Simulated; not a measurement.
# Sc2ZnS4: from the listed structure to its properties

The task, for Sc2ZnS4: relax cell and atoms.

Method: DFT PBE, scalar-relativistic, plane waves, PAW.

**Measured values to compare with.**

“Structure, magnetic susceptibility and specific heat of the spin-orbital-liquid candidate FeSc2S4 : Influence of fe off-stoichiometry”, 2017, arxiv:1704.05275 reports, for a powder of Sc2ZnS4: lattice constant a 10.4812 ± 0.0001 Å.

How close the calculation comes is told below.

## Step 1: The starting structure

The structure is cubic, space group Fd-3m (No. 227). Conventional cell: a = 10.500 Å, b = 10.500 Å, c = 10.500 Å, α = 90.00°, β = 90.00°, γ = 90.00°. Sc (site symmetry -3m) is surrounded by 6 S at 2.58 Å. Zn (site symmetry -43m) is surrounded by 4 S at 2.35 Å. Around S (site symmetry 3m) lie 1 Zn at 2.35 Å and 3 Sc at 2.58 Å.

As a file:

```
Sc Zn S
1.0
     0.00000    5.25020    5.25020
     5.25020    0.00000    5.25020
     5.25020    5.25020    0.00000
Sc Zn S
4 2 8
Direct
  0.62500 0.12500 0.12500
  0.12500 0.62500 0.12500
  0.12500 0.12500 0.62500
  0.12500 0.12500 0.12500
  0.75000 0.75000 0.75000
  0.50000 0.50000 0.50000
  0.36183 0.87939 0.87939
  0.87939 0.36183 0.87939
  0.87939 0.87939 0.36183
  0.87939 0.87939 0.87939
  0.88817 0.37061 0.37061
  0.37061 0.88817 0.37061
  0.37061 0.37061 0.88817
  0.37061 0.37061 0.37061
```

Source of the structure: the Materials Project (structure only).

## Step 2: Quick check of gap, pressure and forces

input.yaml reads:

```yaml
crystal:
  lattice:
    - [0.0, 5.2502011334, 5.2502011334]
    - [5.2502011334, 0.0, 5.2502011334]
    - [5.2502011334, 5.2502011334, 0.0]
  atoms:
    - { symbol: Sc, position: [0.625, 0.125, 0.125] }
    - { symbol: Sc, position: [0.125, 0.625, 0.125] }
    - { symbol: Sc, position: [0.125, 0.125, 0.625] }
    - { symbol: Sc, position: [0.125, 0.125, 0.125] }
    - { symbol: Zn, position: [0.75, 0.75, 0.75] }
    - { symbol: Zn, position: [0.5, 0.5, 0.5] }
    - { symbol: S, position: [0.36183253, 0.87938916, 0.87938916] }
    - { symbol: S, position: [0.87938916, 0.36183253, 0.87938916] }
    - { symbol: S, position: [0.87938916, 0.87938916, 0.36183253] }
    - { symbol: S, position: [0.87938916, 0.87938916, 0.87938916] }
    - { symbol: S, position: [0.88816748, 0.37061084, 0.37061084] }
    - { symbol: S, position: [0.37061084, 0.88816748, 0.37061084] }
    - { symbol: S, position: [0.37061084, 0.37061084, 0.88816748] }
    - { symbol: S, position: [0.37061084, 0.37061084, 0.37061084] }
basis:
  ecutwfc: 420
kpoints:
  mp_grid: { grid: [4, 4, 4] }
hamiltonian:
  xc: pbe
scf:
  occupations: { method: gaussian, width: 0.1 }
output:
  forces: true
  stress: true
  eigenvalues: true
```

Command:

```console
> dft run input.yaml --threads 4 --pin off --max-ram 10240MiB --backend cpu --events-out ev --progress --plain --runs-dir out
```

The log of the run, shortened:

```text
[...]
SCF converged after 7 iterations
Free energy (F): -22420.294090 eV
[...]
E sigma→0 (E₀):  -22420.294089 eV
Entropy (-TS):   -0.000002 eV (-0.000 meV/atom)
Fermi energy:    6.830143 eV
[...]
--- Forces (eV/Å), atoms counted from 1 ---
  atom   1  Sc     0.00000000    -0.00000000     0.00000000
  atom   2  Sc     0.00000000     0.00000000     0.00000000
  atom   3  Sc     0.00000000     0.00000000    -0.00000000
  atom   4  Sc     0.00000000    -0.00000000     0.00000000
  atom   5  Zn    -0.00000000     0.00000000    -0.00000000
  atom   6  Zn    -0.00000000     0.00000000    -0.00000000
  atom   7  S      0.07175049    -0.07175049    -0.07175049
  atom   8  S     -0.07175049     0.07175049    -0.07175049
[...]
--- Stress (GPa, compression-positive) ---
        0.727983      -0.000000       0.000000
       -0.000000       0.727983       0.000000
        0.000000       0.000000       0.727983
  P = ⅓ Tr σ = 0.7280 GPa (7.280 kbar)
--- Band table (eV; the first three rows and the last of 8) ---
[...]
```

Wall time 3.5 s (4 threads of Arm Neoverse V1, shared host); peak memory 0.9 GiB.

Read-out: pressure 0.7 GPa, largest force 0.12 eV/Å, gap on this mesh 0.54 eV. By this gap the next run takes a mesh of 6×6×6 and a smearing of 0.02 eV.

## Step 3: The relaxation

input.yaml: that of step 2 with these lines changed.

```diff
@@ -23,3 +23,3 @@
 kpoints:
-  mp_grid: { grid: [4, 4, 4] }
+  mp_grid: { grid: [6, 6, 6] }
 hamiltonian:
@@ -27,3 +27,3 @@
 scf:
-  occupations: { method: gaussian, width: 0.1 }
+  occupations: { method: gaussian, width: 0.02 }
 output:
@@ -32 +32,10 @@
   eigenvalues: true
+  write_density: true
+  write_potential: true
+  elf: true
+  volumetric_format: npy
+relax:
+  adjacent_minimum: "off"
+  f_tol: 0.005
+  max_steps: 80
+  cell: { stress_tol: 0.05 }
```

Command:

```console
> dft run input.yaml --threads 4 --pin off --max-ram 10240MiB --backend cpu --events-out ev --progress --plain --runs-dir out
```

The log of the run:

```text
Warning: RAYON_NUM_THREADS=4 ignored (pool sized by the plan → 4); use --threads N
Engine: dft, aarch64-unknown-linux-gnu
Pseudopotentials: kind: paw
Pseudopotential: Sc, paw, valence charge 11, recommended cutoff 420 eV (normal), Sc.paw
Pseudopotential: Zn, paw, valence charge 12, recommended cutoff 420 eV (normal), Zn.paw
Pseudopotential: S, paw, valence charge 6, recommended cutoff 420 eV (normal), S.paw
Functional definition: PBE
  parameter kappa = 0.804
  parameter beta = 0.06672455060314922
  exchange = pbe_x(kappa = kappa, mu = beta*pi^2/3)
  correlation = pbe_c(beta = beta)
Crystal: 14 atoms, lattice volume = 289.440 Å³
Basis set: ecut = 420 eV, 5673 PW (Γ), exchange–correlation on 100×100×100 points (8 copies of the dense FFT grid, shifted against one another)
Bands: 72, of which v1, the nominal top of the filled ones, is band 58 counted from 1 (57 counted from 0)
Symmetry: 48 space group operations
Space group: Fd-3m (ITA 227), of the structure as read, at distance tolerance 6.6e-5 Å
k-points: 16 of 216
Non-local potential: Sc, projectors of the file, l = 0: 3, l = 1: 2, l = 2: 3, l = 3: 1
Non-local potential: Zn, projectors of the file, l = 0: 2, l = 1: 2, l = 2: 3, l = 3: 1
Non-local potential: S, projectors of the file, l = 0: 2, l = 1: 2, l = 2: 2
PAW form: soft (Blöchl's): semilocal exchange-correlation on the pseudo side does not see the compensation charge
PAW one-centre angular grid: Sc, 590 points (default); XC on 64 Gauss nodes
PAW one-centre angular grid: Zn, 590 points (default); XC on 64 Gauss nodes
PAW one-centre angular grid: S, 110 points (default); XC on 64 Gauss nodes
Initial density: superposition of atomic densities (neutral atoms: chi_scale 0, normalization atom), corrected by the library's trained network
Initial wavefunctions: pseudopotential atomic-orbital guess
Functional: x = pbe(κ = 0.804, μ = 0.2195149727645171), c = pbe(β = 0.06672455060314922)
SCF iter   1: F=—  HF=-22420.298683 eV  |F-HF|=—  |Δ(HF+E_count)|=         —  Δρ=9.75e-4  dr2=3.78e-3  ethr=1.77e-3  ⟨swp⟩=6.2  Hψ=4575  notcnv=0  defer=8
preconditioner: auto → Resta (q_TF=auto, 2.343 Å⁻¹)  ε∞=7.3  [insulator: Δε(μ)=0.533 eV  Ē_g=7.949 eV  σ=0.020 eV  W_gap=1.00  n_scr=58 (ndim 8)  ℏωp=20.0 eV  f_vac=0.018  D(μ)=0.00/eV (n_scr^D=0)  ε∞_Penn≈7.3]
SCF iter   2: F=—  HF=-22420.296720 eV  |F-HF|=—  |Δ(HF+E_count)|=   1.96e-3  Δρ=4.04e-4  dr2=3.77e-4  ethr=3.26e-6  ⟨swp⟩=2.0  Hψ=1878  notcnv=0  defer=121
SCF iter   3: F=—  HF=-22420.297041 eV  |F-HF|=—  |Δ(HF+E_count)|=   3.21e-4  Δρ=2.27e-4  dr2=1.18e-4  ethr=3.25e-7  ⟨swp⟩=2.1  Hψ=1551  notcnv=0  defer=121
SCF iter   4: F=—  HF=-22420.297202 eV  |F-HF|=—  |Δ(HF+E_count)|=   1.61e-4  Δρ=1.25e-4  dr2=2.86e-5  ethr=1.02e-7  ⟨swp⟩=2.0  Hψ=1703  notcnv=0  defer=121
SCF iter   5: F=—  HF=-22420.297094 eV  |F-HF|=—  |Δ(HF+E_count)|=   1.08e-4  Δρ=3.07e-5  dr2=3.47e-6  ethr=2.46e-8  ⟨swp⟩=2.0  Hψ=1568  notcnv=0  defer=121
SCF iter   6: F=—  HF=-22420.297097 eV  |F-HF|=—  |Δ(HF+E_count)|=   2.80e-6  Δρ=6.59e-6  dr2=1.43e-7  ethr=2.99e-9  ⟨swp⟩=2.0  Hψ=1703  notcnv=0  defer=121
SCF iter   7: F=-22420.297097 eV  HF=-22420.297097 eV  |F-HF|=5.87e-9  |Δ(HF+E_count)|=   1.03e-7  Δρ=1.45e-6  dr2=6.39e-9  ethr=8.62e-11  ⟨swp⟩=13.8  Hψ=7623  notcnv=0
SCF 1 converged in 7 iterations: F = -22420.297097 eV  dr2 = 6.39e-9
relax step   1: F+E_penalty+E_count = -22420.29709726 eV  Δ(F+E_penalty+E_count) = +0.000e0 eV  max|allowed force component| = 7.174e-2 eV/Å  Δτ_max = 0.0000 Å  P = +0.722 GPa  Ω = 289.440 Å³  (7 SCF iters, dr2 threshold 1.00e-7 eV, accepted)
[... 13 lines left out ...]
relax step   2: F+E_penalty+E_count = -22420.30795726 eV  Δ(F+E_penalty+E_count) = -1.086e-2 eV  max|allowed force component| = 3.388e-2 eV/Å  Δτ_max = 0.0065 Å  P = +0.155 GPa  Ω = 291.841 Å³  energy of the carried Pulay correction = -4.175e-4 eV  (6 SCF iters, dr2 threshold 1.30e-6 eV, accepted)
[... 10 lines left out ...]
relax step   3: F+E_penalty+E_count = -22420.30934773 eV  Δ(F+E_penalty+E_count) = -1.390e-3 eV  max|allowed force component| = 5.479e-3 eV/Å  Δτ_max = 0.0054 Å  P = +0.046 GPa  Ω = 292.578 Å³  energy of the carried Pulay correction = -5.450e-4 eV  (6 SCF iters, dr2 threshold 7.17e-8 eV, accepted)
[... 11 lines left out ...]
relax step   4: F+E_penalty+E_count = -22420.30935763 eV  Δ(F+E_penalty+E_count) = -9.904e-6 eV  max|allowed force component| = 5.573e-4 eV/Å  Δτ_max = 0.0006 Å  P = -0.009 GPa  Ω = 292.744 Å³  energy of the carried Pulay correction = -5.737e-4 eV  (7 SCF iters, accepted)
[... 10 lines left out ...]
relax step   5: F+E_penalty+E_count = -22420.30991408 eV  Δ(F+E_penalty+E_count) = -5.565e-4 eV  max|allowed force component| = 5.336e-4 eV/Å  Δτ_max = 0.0000 Å  P = -0.009 GPa  Ω = 292.744 Å³  stress off target by 9.30e-3 GPa  SCF on the basis re-selected at this cell (its energy is not comparable with the rows above)  (6 SCF iters)
basis re-selected at this cell: Δ(F+E_penalty+E_count) = -5.565e-4 eV, ΔP = -0.000 GPa vs the last step (what re-selecting the basis moved, of the pressure what is left beyond the Pulay correction that the steps carried, after the strain that the cell walked since its last selection, with what the two solves' SCF thresholds leave and, on support functions, any second-order correction that the steps lacked; it is no measure of the basis error at this ecutwfc). This SCF's stress stands 9.30e-3 GPa from its target on what of the cell is left free (relax.cell.stress_tol is 5.00e-2 GPa) and its largest allowed force component is 5.34e-4 eV/Å (relax.f_tol is 5.00e-3 eV/Å): within both
SCF converged after 6 iterations
Free energy (F): -22420.309914 eV
Harris-Foulkes:  -22420.309914 eV  (|F-HF|=3.27e-9)
Internal energy: -22420.309914 eV  (E = F + TS)
E sigma→0 (E₀):  -22420.309914 eV
Fermi energy:    6.683856 eV
--- Per-component energies (eV) ---
  E_band       = -731.640124
  E_kinetic    = 2166.810992
  E_local      = -8680.522725  (includes V_loc(G=0)·N_el)
  E_nonlocal   = 1776.001821
  E_hartree    = 3315.175639
  E_xc         = -1475.362976
  E_vxc        = -1328.889850  (∫ρ·V_xc dr)
  E_paw        = -12278.707025  (= ΣΔE_a)
  E_vpaw       = -1295.391656  (= ΣTr[D̂ρ^β])
  E_aug_tail   = -0.000665  (compensation charges beyond the density's cutoff)
  E_ewald      = -7243.704975
  E_smearing   = -0.000000  (= −TS)
  E_closure    = 0.000000  (closes the sum)
  Σ components = -22420.309914   (vs F -22420.309914, Δ=0.00e0)
--- Forces (eV/Å), atoms counted from 1 ---
  atom   1  Sc    -0.00000000     0.00000000     0.00000000
  atom   2  Sc    -0.00000000     0.00000000    -0.00000000
  atom   3  Sc    -0.00000000     0.00000000     0.00000000
  atom   4  Sc     0.00000000    -0.00000000     0.00000000
  atom   5  Zn     0.00000000     0.00000000     0.00000000
  atom   6  Zn    -0.00000000    -0.00000000    -0.00000000
  atom   7  S      0.00053362    -0.00053362    -0.00053362
  atom   8  S     -0.00053362     0.00053362    -0.00053362
  atom   9  S     -0.00053362    -0.00053362     0.00053362
  atom  10  S      0.00053362     0.00053362     0.00053362
  atom  11  S     -0.00053362     0.00053362     0.00053362
  atom  12  S      0.00053362    -0.00053362     0.00053362
  atom  13  S      0.00053362     0.00053362    -0.00053362
  atom  14  S     -0.00053362    -0.00053362    -0.00053362
  max |Σ_I F_I| component: 1.26e-17 eV/Å
--- Stress (GPa, compression-positive) ---
       -0.009301      -0.000000      -0.000000
       -0.000000      -0.009301      -0.000000
       -0.000000      -0.000000      -0.009301
  P = ⅓ Tr σ = -0.0093 GPa (-0.093 kbar)
--- Band table (eV; the first three rows and the last of 16) ---
  k-point 0: bands = ["-42.6715", "-42.6633", "-42.6633", "-42.6633", "-21.4133", "-21.3285", "-21.3285", "-21.3285", "-21.2693", "-21.2693", "-21.2575", "-21.2575", "-21.2575", "-21.2354", "-21.2354", "-21.2354", "-6.2259", "-5.1944", "-5.0690", "-5.0690", "-5.0690", "-5.0280", "-5.0280", "-5.0280", "0.2078", "0.2078", "0.2078", "0.2626", "0.2626", "0.2626", "0.2682", "0.2682", "0.3214", "0.3214", "0.8614", "1.5178", "2.2662", "2.2662", "2.2662", "3.4163", "3.4163", "4.5486", "4.5486", "4.5486", "4.5579", "4.5579", "4.7589", "4.7589", "4.7589", "4.8283", "4.8283", "4.8283", "5.3130", "5.3130", "5.3130", "6.3969", "6.3969", "6.3969", "6.9700", "7.9436", "7.9436", "8.8083", "8.8083", "8.8083", "9.3212", "9.8471", "9.8471", "9.8471", "9.9290", "9.9290", "9.9290", "10.7163"]
[... 3 lines left out ...]
--- Relaxed structure (4 steps of the walk, 4 accepted, 1 SCFs on fresh bases) ---
  F+E_penalty+E_count = -22420.30991408 eV   max|allowed force component| = 5.336e-4 eV/Å   (the final SCF, on the basis selected at the relaxed cell)
  cell:  # Å, volume = 292.7441 Å³
    - [-6.114446439474708e-34, 5.270106578083792, 5.270106578083792]
    - [5.270106578083792, -3.3119918213821327e-34, 5.270106578083792]
    - [5.270106578083792, 5.270106578083792, -1.1464587074015077e-33]
  atoms:
    - { symbol: Sc, position: [0.6250000000000001, 0.125, 0.12499999999999994] }
    - { symbol: Sc, position: [0.125, 0.6250000000000001, 0.12499999999999994] }
    - { symbol: Sc, position: [0.12499999999999999, 0.12499999999999999, 0.6250000000000001] }
    - { symbol: Sc, position: [0.12499999999999999, 0.12499999999999999, 0.12499999999999999] }
    - { symbol: Zn, position: [0.7500000000000001, 0.7500000000000001, 0.7500000000000001] }
    - { symbol: Zn, position: [0.5, 0.5, 0.5] }
    - { symbol: S, position: [0.35997058820522576, 0.8800098039315916, 0.8800098039315916] }
    - { symbol: S, position: [0.8800098039315916, 0.35997058820522576, 0.8800098039315916] }
    - { symbol: S, position: [0.8800098039315916, 0.8800098039315916, 0.35997058820522576] }
    - { symbol: S, position: [0.8800098039315916, 0.8800098039315916, 0.8800098039315916] }
    - { symbol: S, position: [0.8900294117947747, 0.36999019606840844, 0.36999019606840844] }
    - { symbol: S, position: [0.36999019606840844, 0.8900294117947747, 0.36999019606840844] }
    - { symbol: S, position: [0.36999019606840844, 0.36999019606840844, 0.8900294117947747] }
    - { symbol: S, position: [0.36999019606840844, 0.36999019606840844, 0.36999019606840844] }
```

Wall time 46 s (4 threads of Arm Neoverse V1, shared host); peak memory 1 GiB.

The steps of the relaxation:

```
step  energy from step 1 (eV/cell)  largest force component (eV/Å)  pressure (GPa)  volume (Å³)
   1                        0.0000                          0.0717            0.72       289.44
   2                       -0.0109                          0.0339            0.16       291.84
   3                       -0.0123                          0.0055            0.05       292.58
   4                       -0.0123                          0.0006           -0.01       292.74
   5                       -0.0128                          0.0005           -0.01       292.74
```

Step 1 is the start. Step 5 repeats the geometry before it on a plane-wave basis chosen anew for that cell, so its energy need not be comparable with the rows above.

|  | before | after | change |
| --- | --- | --- | --- |
| a (Å) | 7.425 | 7.453 | +0.4 % |
| b (Å) | 7.425 | 7.453 | +0.4 % |
| c (Å) | 7.425 | 7.453 | +0.4 % |
| volume (Å³/atom) | 20.67 | 20.91 | +1.1 % |
| shortest distance (Å) | 2.353 | 2.373 | +0.9 % |
| space group (0.01 Å) | Fd-3m | Fd-3m | same |

The run keeps the 48 symmetry operations of the start, so it could not have lowered the symmetry.

Density in a lattice plane of the grid's cell (edges 7.45 and 7.45 Å, at 0.360 of the third edge), which holds S.

Ten even steps from '0' (0.03 e/Å³) to '9' (1.15 e/Å³):
```
200013797896210013799995
410002695179410002696279
731001368669620001378459
731000125898631000136999
531000002355421000002466
210000000122210000000122
100000000011211000000000
000000000012331100000000
000011222112343211222110
100013566532233222466642
210013799974211113599996
521013795388311012487369
841001487369620000268538
842000247999631000026999
642000013577521000002467
321000001233210000000123
110000000011100000000001
000001111100000000000000
000012343210000011232210
000013688742100013577632
```
Columns run along the first of these edges and rows up along the second, over one cell in 24 and 20 even steps from the bottom left corner. Atoms in the plane (fractional): S at (0.88, 0.88), S at (0.89, 0.37), S at (0.37, 0.89), S at (0.37, 0.37).

ELF in the same plane.

Ten even steps from ' ' (0.02) to '@' (0.88):
```
%%--  ..**@@@@##--++@@@@%%==  ..**@@@@@@**##@@@@
@@##::  ==%%@@%%::  ==@@@@##::  --%%@@%%::  ==@@
@@@@++....++%%@@##----##@@%%++....**@@@@**....##
@@@@##::  ..++%%@@@@%%@@@@%%**..  ::**@@@@%%##%%
@@@@##--    ..==##%%@@@@@@%%++::    ::++%%@@@@@@
@@##++::        ::==++**++++--..      ..--**%%@@
==--::            ..............          ..::==
        ::--====::................::====--::..  
      ..++%%%%%%##++::..........::++##%%%%%%++::
==    ::**@@@@@@@@@@%%==........::**@@@@@@@@@@%%
%%==..::**@@@@%%##%%@@%%==::....::##@@@@####@@@@
@@##--..==%%@@##::..**@@%%++....::**@@@@==  --%%
%%%%++::::**%%%%==  ::%%@@##--....--##@@##::  ==
%%%%**--..::**%%%%##**%%@@%%++..  ..++%%@@%%**##
@@%%**--    ::++%%@@@@@@@@%%**::    ..==%%@@@@@@
%%##++::      ..==**%%@@@@##++..        --**%%@@
++==::............::--==++==::      ..    ..--==
      ..::==++++==--....        ::==++++==::..  
      ::++##%%%%%%%%**::      ..++%%%%@@%%%%++::
--    ::**@@@@%%%%@@@@%%==    ..**@@@@@@@@@@@@##
```
Columns run along the first of these edges and rows up along the second, over one cell in 24 and 20 even steps from the bottom left corner. Atoms in the plane (fractional): S at (0.88, 0.88), S at (0.89, 0.37), S at (0.37, 0.89), S at (0.37, 0.37).

Both are smooth fields of the valence electrons: close to the nuclei they are not physical.

The highest ELF values outside the cores: 0.90 on the S–Sc line, 0.9 Å from S; 0.88 on the S–Zn line, 0.8 Å from S.

## Step 4: Results

| quantity | value |
| --- | --- |
| relaxed cell (conventional) | a = 10.540 Å, b = 10.540 Å, c = 10.540 Å, α = 90.00°, β = 90.00°, γ = 90.00° |
| space group (0.01 Å) | Fd-3m (No. 227) |
| volume | 20.91 Å³/atom |
| formation energy (elements from runs with the same settings, not shown) | -1.61 eV/atom |

In words: Relaxation raised the volume by 1.1 %. A measured lattice constant a of Sc2ZnS4 is 10.4812 Å (powder; “Structure, magnetic susceptibility and specific heat of the spin-orbital-liquid candidate FeSc2S4 : Influence of fe off-stoichiometry”, 2017, arxiv:1704.05275); the calculated 10.540 Å misses it by +0.6 %. That is the cell relaxed with PBE, without thermal expansion or zero-point motion.
